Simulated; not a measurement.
MgTe:

```
Te Mg
1.0
     4.52000    0.00000    0.00000
    -2.26000    3.91443    0.00000
     0.00000    0.00000    7.33000
Te Mg
2 2
Direct
  0.66667 0.33333 0.88500
  0.33333 0.66667 0.38500
  0.66667 0.33333 0.50000
  0.33333 0.66667 0.00000
```

Base run:

- Program: an electronic-structure code
- Functional: PBE
- Potentials or basis: built-in PAW
- Cutoff: 420 eV (not typed: the program's choice for these potentials)
- k mesh: 7 × 7 × 4
- Occupations: fermi-dirac, width 0.05 eV
- Spin: no spin polarisation

Its results: band gap on the k mesh 2.56 eV, direct; pressure 2.4 GPa; largest force 0.233 eV/Å.

Problem. The run is repeated on the same cell with these changes: functional from PBE to r2SCAN; cutoff from 420 eV (not typed: the program's choice for these potentials) to 500 eV (not typed: the program's choice for these potentials). What comes out?

Solution. Band gap on the k mesh 3.27 eV, direct; pressure 1.7 GPa; largest force 0.241 eV/Å.

r2SCAN gives the wider gap, since meta-GGAs in the generalised Kohn-Sham scheme recover part of the derivative discontinuity.

Caveats: spin-orbit coupling is left out, which moves the levels of the heavy elements; the PAW data sets come from PBE, with cores solved anew for the run's functional, which leaves a small shift of forces and pressure (some runs).

Wall times with 4 atoms in the input: PBE band structure, 39 s; r2SCAN band structure, 91 s. They ran on one thread of Intel Xeon at 2.3 GHz. Launch command: `dft run input.yaml --threads 1 --pin off --max-ram 3584MiB --backend cpu --events-out ev --progress --plain --runs-dir out`. This isn't a like-for-like benchmark. The hosts were shared with other jobs. The program was a development build.
